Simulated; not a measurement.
**Cd as a host for H**

All numbers below come from DFT PBE, scalar-relativistic, plane waves, PAW.

Cutoff 420 eV; k points 12×12×6 on the computed 2-atom cell (Γ-centred); Gaussian smearing, width 0.10 eV; no spin polarisation for the host; each changed cell takes a mesh and smearing chosen by its own gap and starts from the host's moments or customary ones, or runs without spin. Cells and atoms are relaxed to the nearest stationary point that keeps the symmetry of their start (forces under 0.02 to 0.04 eV/Å, stress under 0.1 to 0.2 GPa); energies are at zero smearing, without zero-point or thermal terms.

Relaxed host (gap on the mesh 0 eV):

```yaml
crystal:
  lattice:
    - [2.99820, 0.00000, 0.00000]
    - [-1.49910, 2.59652, 0.00000]
    - [0.00000, 0.00000, 5.93490]
  atoms:
    - { symbol: Cd, position: [0.33333, 0.66667, 0.25000] }
    - { symbol: Cd, position: [0.66667, 0.33333, 0.75000] }
```

Cases: (1) 2 H in a 1×1×1 repeat of the cell, at (0.000 0.000 0.500), (0.000 0.000 0.000) in fractions of that repeat, 2.28 Å from the nearest atom of the relaxed host; (2) 4 H in a 1×1×1 repeat of the cell, at (0.333 0.667 0.583), (0.667 0.333 0.417), (0.667 0.333 0.083), (0.333 0.667 0.917) in fractions of that repeat, 1.98 Å from the nearest atom of the relaxed host; (3) 1 H in a 2×2×1 repeat of the cell, at (0.000 0.000 0.500) in fractions of that repeat, 2.28 Å from the nearest atom of the relaxed host; (4) 1 H in a 2×2×1 repeat of the cell, at (0.167 0.333 0.583) in fractions of that repeat, 1.98 Å from the nearest atom of the relaxed host.

The table gives the energy per H taken from half an H2 molecule (negative: uptake is favourable), the swelling and the final surroundings.

```tsv
case	formula	energy per H (eV)	ΔV (%)	principal strains (%)	nearest host atoms of the first H	gap (eV)
1	CdH	1.08	+17.0	+21.4 +21.4 -20.6	6 (Cd) from 2.41 Å	0
2	CdH2	0.63	+246.8	+85.9 +85.9 +0.3	1 (Cd) from 1.69 Å	2.51
3	Cd8H	1.24	+3.2	+1.4 +1.4 +0.4	6 (Cd) from 2.38 Å	0
4	Cd8H	1.03	+3.8	+1.7 +1.7 +0.3	4 (Cd) from 2.01 Å	0
```

Each ion keeps what symmetry its start has, so a lower place off a symmetric site can be missed, above all for H.

Relaxed structure of case 2, the lowest per ion:

```cif
data_structure
_symmetry_space_group_name_H-M 'P6_3/mmc'
_symmetry_Int_Tables_number 194
_cell_length_a 5.5738
_cell_length_b 5.5738
_cell_length_c 5.9548
_cell_angle_alpha 90.000
_cell_angle_beta 90.000
_cell_angle_gamma 120.000
_cell_volume 160.21
loop_
_atom_site_label
_atom_site_type_symbol
_atom_site_symmetry_multiplicity
_atom_site_Wyckoff_symbol
_atom_site_fract_x
_atom_site_fract_y
_atom_site_fract_z
_atom_site_occupancy
Cd1 Cd 2 c 0.33333 0.66667 0.25000 1
H1 H 4 f 0.33333 0.66667 0.53346 1
```

Each cell of CdH2 holds molecules, and where no dispersion correction was added their binding is poorly described. In CdH, CdH2 a bond of the host changes by more than 0.6 Å or the volume by a third: the framework has rearranged or swollen or shrunk strongly, and the figure may no longer describe a topotactic step.

Cost: 5 runs of about 12 core-minutes in all, on Arm Neoverse V1 (shared hosts).